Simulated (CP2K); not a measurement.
Th in CP2K: the effect of functional

Th:

```
Th
1.0
     3.55936    0.00000    0.00000
    -1.18645    3.35580    0.00000
    -1.18645   -1.67790    2.90621
Th
1
Direct
  0.00000 0.00000 0.00000
```

This isn't the form of Th at room conditions, which is fcc.

Alike in all runs:

| Item | Value |
| --- | --- |
| Program | CP2K 2026.2 |
| Task | atomic charges |
| Potentials or basis | GTH_POTENTIALS Th GTH-PBE-q12; DZVP-MOLOPT-SR-GTH basis |
| Density cutoff | 9184 eV |
| k mesh | 9 × 9 × 9 |
| Occupations | fermi-dirac, width 0.05 eV |
| Spin | no spin polarisation |

```tsv
functional	pressure (GPa)
PBE	-3.7
LDA	-7.3
PBEsol	?
revPBE	-2.8
BEEF-vdW	-2.5
OLYP	-4.9
r2SCAN	-1.8
```

**Question.** What does the run with functional PBEsol give?

**Answer.** Pressure -6.2 GPa.

Caveats: the basis of atomic orbitals isn't converged, which shifts pressures, moduli and gaps; the potentials were made for another functional, which shifts forces and pressure (some runs).

Time and hardware: 7 timed runs behind this took 2.9 to 6.4 min of wall time each (median 3.1 min), on 4 threads of Arm Neoverse N1. Launch command: `OMP_NUM_THREADS=4 cp2k.psmp -i th_charges.inp -o th_charges.out`. The hosts were shared with other jobs, which can slow a run.
